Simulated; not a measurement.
TlCoF3: what changed settings do

All trials start from this input:

```yaml
crystal:
  lattice:
    - [4.200322, 0.0, 0.0]
    - [0.0, 4.200322, 0.0]
    - [0.0, 0.0, 4.200322]
  atoms:
    - { symbol: Tl, position: [0.0, 0.0, 0.0] }
    - { symbol: Co, position: [0.5, 0.5, 0.5], spin: 3.0 }
    - { symbol: F, position: [0.0, 0.5, 0.5] }
    - { symbol: F, position: [0.5, 0.0, 0.5] }
    - { symbol: F, position: [0.5, 0.5, 0.0] }
basis:
  ecutwfc: 420
kpoints:
  mp_grid: { grid: [4, 4, 4] }
hamiltonian:
  xc: pbe
scf:
  occupations: { method: gaussian, width: 0.1 }
  lower_state_search: "off"
output:
  forces: true
  stress: true
  eigenvalues: true
  populations: true
magnetization:
  spin_polarized: true
```

Command:

```bash
dft run input.yaml --threads 1 --pin off --max-ram 1331MiB --backend cpu --events-out ev --progress --plain --runs-dir out
```

The run converges in 14 SCF iterations on 10 irreducible k-points: pressure -0.86 GPa, no gap, cell moment 3.00 μB.

Settings here are deliberately varied, not converged. Each trial's input is given as a difference from the reference's; energies are extrapolated to zero smearing where there is one, and pressure is positive in compression.

Trial 1:

```diff
 crystal:
   atoms:
-    - { symbol: Co, position: [0.5, 0.5, 0.5], spin: 3.0 }
+    - { symbol: Co, position: [0.5, 0.5, 0.5], spin: 2.85 }
 kpoints:
-  mp_grid: { grid: [4, 4, 4] }
+  mp_grid: { kspacing: 0.93 }
 hamiltonian:
-  xc: pbe
+  xc: pbesol
+  dispersion: d3bj
```

The run converges in 14 SCF iterations on 4 irreducible k-points: pressure -4.06 GPa, no gap, cell moment 3.00 μB.

Trial 2:

```diff
 crystal:
   atoms:
-    - { symbol: Co, position: [0.5, 0.5, 0.5], spin: 3.0 }
+    - { symbol: Co, position: [0.5, 0.5, 0.5], spin: 2.85 }
 kpoints:
-  mp_grid: { grid: [4, 4, 4] }
+  mp_grid: { kspacing: 0.48 }
 hamiltonian:
+  dispersion: vdw-df
 scf:
-  occupations: { method: gaussian, width: 0.1 }
+  occupations: { method: cold, width: 0.039 }
+  n_extra_bands: 0
+  max_iter: 99
```

The program refuses the input:

```text
Error: YAML parse error: error: line 18 column 15: hamiltonian.dispersion: `vdw-df` is not `none`, `rvv10`, `d3bj`, `d3bjatm`, `d4` or a map `{method: …, s8: …, a1: …, a2_bohr: …}` (numbers without units, a2 in bohr) or `{method: …, functional: …}`
```

Next try, with these keys changed back:

```diff
 hamiltonian:
-  dispersion: vdw-df
```

The program refuses the input:

```text
Error: inconsistent input (scf.n_extra_bands): n_bands = 26 cannot host the net starting moment |Σ_I m_I| = 2.8500 μB: with N_el = 51 the majority spin channel must hold (N_el + |M|)/2 = 26.9250 electrons at no more than one per band — at least 27 bands (26 bands cap the reachable moment at 2·n_bands − N_el = 1.0000 μB) …
```

Next try, with these keys changed back:

```diff
 scf:
-  n_extra_bands: 0
```

The run converges in 14 SCF iterations on 10 irreducible k-points: energy 0.37 meV per atom below the reference, pressure -0.94 GPa, no gap, cell moment 3.00 μB. It warns that the state wasn't tested for a lower one.

Trial 3:

```diff
 crystal:
   atoms:
-    - { symbol: Co, position: [0.5, 0.5, 0.5], spin: 3.0 }
+    - { symbol: Co, position: [0.5, 0.5, 0.5], spin: 2.85 }
 basis:
-  ecutwfc: 420
+  ecutwfc: 340
+  ecutrho_ratio: 2
 kpoints:
-  mp_grid: { grid: [4, 4, 4] }
+  mp_grid: { grid: [1, 1, 1] }
 scf:
-  occupations: { method: gaussian, width: 0.1 }
+  occupations: { method: cold, width: 0.021 }
+  mixing: { beta: 0.36, preconditioner: kerker }
+  initial_density: { chi_scale: 0, normalization: atom }
+  convergence: { dr2_threshold: "1e-10 eV" }
+  max_iter: 67
 output:
+  dos: { projected: true }
```

The run converges in 18 SCF iterations on 1 irreducible k-point: energy 99.1 meV per atom below the reference, pressure -6.41 GPa, no gap, cell moment 3.00 μB. It warns that the cutoff lies under the recommended one, 420 eV for these potentials; that the state wasn't tested for a lower one.

Trial 4:

```diff
 crystal:
   atoms:
-    - { symbol: Co, position: [0.5, 0.5, 0.5], spin: 3.0 }
+    - { symbol: Co, position: [0.5, 0.5, 0.5], spin: 2.85 }
 basis:
-  ecutwfc: 420
+  ecutwfc: "14 Ha"
 scf:
+  n_extra_bands: 0
+  max_iter: 80
+  convergence: { dr2_threshold: "1e-5 eV" }
```

The program refuses the input:

```text
Error: inconsistent input (scf.n_extra_bands): n_bands = 26 cannot host the net starting moment |Σ_I m_I| = 2.8500 μB: with N_el = 51 the majority spin channel must hold (N_el + |M|)/2 = 26.9250 electrons at no more than one per band — at least 27 bands (26 bands cap the reachable moment at 2·n_bands − N_el = 1.0000 μB) …
```

Next try, with these keys changed back:

```diff
 scf:
-  n_extra_bands: 0
```

The run converges in 13 SCF iterations on 10 irreducible k-points: energy 17.7 meV per atom above the reference, pressure -0.81 GPa, no gap, cell moment 3.00 μB. It warns that the cutoff lies under the recommended one, 420 eV for these potentials; that the SCF threshold is loose for the forces; that the SCF threshold is loose for the stress.